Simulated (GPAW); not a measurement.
Runs of GPAW 26.7.0 on ScF3. It takes space group Pm-3m (No. 221, cubic). The conventional cell has a = 4.012 Å, b = 4.012 Å, c = 4.012 Å, α = 90.00°, β = 90.00°, γ = 90.00°. Around Sc (site symmetry m-3m) lie 6 F at 2.01 Å. F (site symmetry 4/mmm) has 2 Sc at 2.01 Å as nearest neighbours. 

```csv
task,level,potentials or basis,cell,optimizer,fmax,max steps,convergence,band path,gap on the mesh (eV),pressure (GPa),relaxed volume (Å³/atom)
relaxation of cell and atoms,PBEsol,"PAW data sets generated in the run's folder for this functional, pw",relaxed,FIRE,0.02 eV/Å,40,density=1e-05 forces=0.0001,-,6.32,-0.2,(c)
relaxation of cell and atoms,RPBE,"the program's PAW data sets (release 1.2.1) made for this functional, pw",relaxed,BFGS,0.02 eV/Å,60,density=1e-05 forces=0.0001,-,(a),0.0,(d)
band structure,RPBE,"the program's PAW data sets (release 1.2.1) made for this functional, pw",as given,-,-,-,-,"GXMGRX,MR",6.41,5.5,-
band structure,r2SCAN,"GPAW PAW data sets (gpaw-data 1.2.1), pw",as given,-,-,-,-,"GXMGRX,MR",7.09,-0.2,-
band structure,PBEsol,"PAW data sets generated in the run's folder for this functional, pw",as given,-,-,-,-,"GXMGRX,MR",6.30,-0.5,-
band structure,LDA,"the program's PAW data sets (release 1.2.1) made for this functional, pw",as given,-,-,-,-,"GXMGRX,MR",6.23,(b),-
relaxation of cell and atoms,LDA,"the program's PAW data sets (release 1.2.1) made for this functional, pw",relaxed,BFGS,0.02 eV/Å,40,density=1e-05 forces=0.0001,-,6.47,0.0,15.40
```

Alike in all rows: no spin polarisation; k mesh 7 × 7 × 7; cutoff (eV) 800; smearing fermi-dirac 0.05 eV.

Q: Fill in the values left out.

A: (a) 6.12; (b) -4.8; (c) 16.09; (d) 17.07.

Caveats: the real-space grid changes only in steps as the cell moves (some runs); an odd mesh through Γ misses points on the zone boundary, where band edges often lie (some runs); the PAW data sets were made with another functional, which shifts forces and pressure a little (some runs).

Runs at the PBE level aren't shown here.

Wall time of the runs with 4 atoms in the input: LDA band structure, 1.8 min; LDA cell relaxation, 1.8 min; RPBE band structure, 1.9 min; RPBE cell relaxation, 1.9 min; PBEsol cell relaxation, 2.2 min; PBEsol band structure, 2.7 min; r2SCAN band structure, 4.7 min. They ran on one thread of Arm Neoverse V2. The times give a sense of scale, and aren't a controlled comparison. The hosts were shared, so the times are rough.
